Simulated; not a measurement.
A plane-wave DFT run (scalar-relativistic PAW potentials unless the input names others): input and command.

```yaml
crystal:
  lattice:
    - [-0.2284194849, -3.0763178802, -2.9592753226]
    - [-2.74202885, -0.1976773519, -2.9900174556]
    - [2.6747427975, 3.1012582267, -5.7150715067]
  atoms:
    - { symbol: Al, position: [-0.0108448915, -0.0021121526, -0.0050277788] }
    - { symbol: Al, position: [0.5063644326, 0.5161414767, 0.4934739453] }
    - { symbol: P, position: [0.3664424834, 0.3740370358, 0.8869436924] }
    - { symbol: P, position: [0.8880379756, 0.8619336401, 0.3746101411] }
basis:
  ecutwfc: 420
kpoints:
  mp_grid: { grid: [6, 5, 7] }
hamiltonian:
  xc: pbe
scf:
  occupations: { method: gaussian, width: 0.05 }
  max_iter: 100
output:
  forces: true
  eigenvalues: true
  stress: true
relax:
  adjacent_minimum: "off"
  f_tol: 0.01
  max_steps: 80
  cell: { stress_tol: 0.1 }
```

```bash
dft run input.yaml --threads 1 --pin off --max-ram 2560MiB --backend cpu --events-out ev --progress --plain --runs-dir out
```

Abridged log:
```
The last accepted step is kept in <dir> (removed where the run ends without a failure and the disk answers)
Pseudopotentials: kind: paw
Pseudopotential: Al, paw, valence charge 3, recommended cutoff 420 eV (normal)
Pseudopotential: P, paw, valence charge 5, recommended cutoff 420 eV (normal)
Functional definition: PBE
Crystal: 4 atoms, lattice volume = 94.036 Å³
Basis set: ecut = 420 eV, 1837 PW (Γ), exchange–correlation on 60×60×96 points (8 copies of the dense FFT grid, shifted against one another)
Bands: 12, of which v1, the nominal top of the filled ones, is band 8 counted from 1 (7 counted from 0)
Symmetry: 1 space group operations
Space group: P1 (ITA 1), of the structure as read, at distance tolerance 4.5e-5 Å
k-points: 106 of 210 (time reversal used)
Initial density: superposition of atomic densities (neutral atoms: chi_scale 0, normalization atom), corrected by the library's trained network
Initial wavefunctions: pseudopotential atomic-orbital guess
Functional: x = pbe(κ = 0.804, μ = 0.21951497), c = pbe(β = 0.06672455)
SCF iter   1: F=—  HF=-2588.084118 eV  |F-HF|=—  |Δ(HF+E_count)|=         —  Δρ=1.25e-3  dr2=2.24e-3  ethr=1.77e-3  ⟨swp⟩=7.4  Hψ=10393  notcnv=0
SCF iter   2: F=—  HF=-2588.083880 eV  |F-HF|=—  |Δ(HF+E_count)|=   2.39e-4  Δρ=4.70e-4  dr2=1.96e-4  ethr=1.40e-5  ⟨swp⟩=2.7  Hψ=3107  notcnv=0
SCF iter   3: F=—  HF=-2588.083968 eV  |F-HF|=—  |Δ(HF+E_count)|=   8.88e-5  Δρ=2.26e-4  dr2=7.01e-5  ethr=1.22e-6  ⟨swp⟩=2.4  Hψ=1925  notcnv=0
SCF iter   4: F=—  HF=-2588.083985 eV  |F-HF|=—  |Δ(HF+E_count)|=   1.66e-5  Δρ=1.05e-4  dr2=4.53e-5  ethr=4.38e-7  ⟨swp⟩=2.3  Hψ=1844  notcnv=0
SCF iter   5: F=—  HF=-2588.083980 eV  |F-HF|=—  |Δ(HF+E_count)|=   5.43e-6  Δρ=2.45e-5  dr2=4.06e-7  ethr=2.83e-7  ⟨swp⟩=2.0  Hψ=1730  notcnv=0
SCF iter   6: F=—  HF=-2588.083980 eV  |F-HF|=—  |Δ(HF+E_count)|=   4.71e-7  Δρ=9.33e-6  dr2=1.07e-7  ethr=6.25e-10  ⟨swp⟩=8.0  Hψ=8032  notcnv=0
SCF iter   7: F=-2588.083980 eV  HF=-2588.083980 eV  |F-HF|=2.93e-9  |Δ(HF+E_count)|=   4.22e-8  Δρ=2.18e-6  dr2=3.66e-9  ethr=6.25e-10  ⟨swp⟩=4.9  Hψ=4450  notcnv=0
SCF 1 converged in 7 iterations: F = -2588.083980 eV  dr2 = 3.66e-9
relax step   1: F+E_penalty+E_count = -2588.08398016 eV  Δ(F+E_penalty+E_count) = +0.000e0 eV  max|allowed force component| = 1.099e0 eV/Å  Δτ_max = 0.0000 Å  P = -6.510 GPa  Ω = 94.036 Å³  (7 SCF iters, dr2 threshold 1.00e-7 eV, accepted)
Crystal: 4 atoms, lattice volume = 88.141 Å³
Basis set: ecut = 420 eV, 1727 PW (Γ), exchange–correlation on 60×60×96 points (8 copies of the dense FFT grid, shifted against one another)
Initial density: handed on by an earlier stage of this run
Initial wavefunctions: those handed on with the density
SCF iter   1: F=—  HF=-2588.623312 eV  |F-HF|=—  |Δ(HF+E_count)|=         —  Δρ=5.19e-3  dr2=3.59e-2  ethr=2.18e-4  ⟨swp⟩=2.0  Hψ=11576  notcnv=0
   ...
SCF iter   3: F=—  HF=-2588.876827 eV  |F-HF|=—  |Δ(HF+E_count)|=   3.29e-7  Δρ=1.93e-5  dr2=9.48e-7  ethr=1.96e-8  ⟨swp⟩=2.5  Hψ=1845  notcnv=0
SCF iter   4: F=—  HF=-2588.876827 eV  |F-HF|=—  |Δ(HF+E_count)|=   1.29e-7  Δρ=8.22e-6  dr2=2.44e-7  ethr=5.93e-9  ⟨swp⟩=2.1  Hψ=1800  notcnv=0
SCF iter   5: F=-2588.876827 eV  HF=-2588.876827 eV  |F-HF|=1.92e-9  |Δ(HF+E_count)|=   4.76e-8  Δρ=2.43e-6  dr2=6.39e-9  ethr=3.17e-10  ⟨swp⟩=5.0  Hψ=7087  notcnv=0
SCF 5 converged in 5 iterations: F = -2588.876827 eV  dr2 = 6.39e-9
relax step   5: F+E_penalty+E_count = -2588.87682702 eV  Δ(F+E_penalty+E_count) = -3.596e-5 eV  max|allowed force component| = 1.238e-3 eV/Å  Δτ_max = 0.0023 Å  P = +0.004 GPa  Ω = 83.549 Å³  energy of the carried Pulay correction = +1.785e-3 eV  (5 SCF iters, dr2 threshold 5.08e-8 eV, accepted)
Basis set: ecut = 420 eV, 1679 PW (Γ), exchange–correlation on 54×54×96 points (8 copies of the dense FFT grid, shifted against one another)
Initial wavefunctions: pseudopotential atomic-orbital guess (no wavefunctions were taken with the density)
SCF iter   1: F=—  HF=-2588.876810 eV  |F-HF|=—  |Δ(HF+E_count)|=         —  Δρ=6.55e-5  dr2=3.32e-7  ethr=2.67e-8  ⟨swp⟩=4.4  Hψ=14977  notcnv=0
SCF iter   2: F=—  HF=-2588.876864 eV  |F-HF|=—  |Δ(HF+E_count)|=   5.45e-5  Δρ=3.35e-5  dr2=9.41e-8  ethr=2.08e-9  ⟨swp⟩=2.0  Hψ=2120  notcnv=0
SCF iter   3: F=—  HF=-2588.876866 eV  |F-HF|=—  |Δ(HF+E_count)|=   2.09e-6  Δρ=6.37e-6  dr2=1.61e-7  ethr=5.88e-10  ⟨swp⟩=2.0  Hψ=2134  notcnv=0
SCF iter   4: F=—  HF=-2588.876866 eV  |F-HF|=—  |Δ(HF+E_count)|=   2.03e-8  Δρ=7.48e-7  dr2=2.64e-10  ethr=5.88e-10  ⟨swp⟩=2.0  Hψ=1788  notcnv=0
SCF iter   5: F=-2588.876866 eV  HF=-2588.876866 eV  |F-HF|=1.21e-10  |Δ(HF+E_count)|=  3.45e-10  Δρ=3.68e-7  dr2=5.47e-11  ethr=1.00e-12  ⟨swp⟩=7.1  Hψ=6998  notcnv=0
SCF 6 converged in 5 iterations: F = -2588.876866 eV  dr2 = 5.47e-11
SCF converged after 5 iterations
Free energy (F): -2588.876866 eV
Harris-Foulkes:  -2588.876866 eV  (|F-HF|=1.21e-10)
Internal energy: -2588.876866 eV  (E = F + TS)
E sigma→0 (E₀):  -2588.876866 eV
Fermi energy:    5.639696 eV
--- Forces (eV/Å), atoms counted from 1 ---
  atom   1  Al    -0.00050623    -0.00118679    -0.00040715
  atom   2  Al     0.00003018    -0.00060456    -0.00021622
  atom   3  P      0.00022990     0.00065074     0.00019002
  atom   4  P      0.00024617     0.00114085     0.00043389
--- Stress (GPa, compression-positive) ---
        0.037336      -0.020689      -0.012649
       -0.020689      -0.012569      -0.001543
       -0.012650      -0.001543      -0.013561
  P = ⅓ Tr σ = 0.0037 GPa (0.037 kbar)
--- Relaxed structure (5 steps of the walk, 5 accepted, 1 SCFs on fresh bases) ---
  F+E_penalty+E_count = -2588.87686634 eV   max|allowed force component| = 1.187e-3 eV/Å   (the final SCF, on the basis selected at the relaxed cell)
  cell:  # Å, volume = 83.5494 Å³
    - [-0.00319458, -2.75129253, -2.75773467]
    - [-2.75618843, -0.00066202, -2.75969554]
    - [2.74919383, 2.75096228, -5.51163366]
  atoms:
    - { symbol: Al, position: [0.00012432, -2.00732118e-5, -6.60048465e-5] }
    - { symbol: Al, position: [0.50022654, 0.50000909, 0.49992805] }
    - { symbol: P, position: [0.37477462, 0.37499508, 0.87506949] }
    - { symbol: P, position: [0.87487450, 0.87501588, 0.37506845] }
```

One setting here is unusual or wrong in general: a mesh that breaks the symmetry (kpoints.mp_grid.grid: [6, 6, 6] → [6, 5, 7]). For this cell it did little harm to the result: the run converged in 37 SCF iterations over all its steps (reference: 37) with an energy at zero smearing 0.82 meV/atom above the reference's, a relaxed volume of 20.89 Å³/atom, pressure 0.00 GPa, largest force 0.001 eV/Å, gap on the mesh 1.67 eV. A reference run from the same start on usual settings converged, and the end of its own relaxation has a relaxed volume of 20.89 Å³/atom, pressure 0.00 GPa, largest force 0.001 eV/Å, gap on the mesh 1.62 eV.

It took 100 s on 1 thread of Arm Neoverse V2, on a shared host, peak memory 0.45 GiB.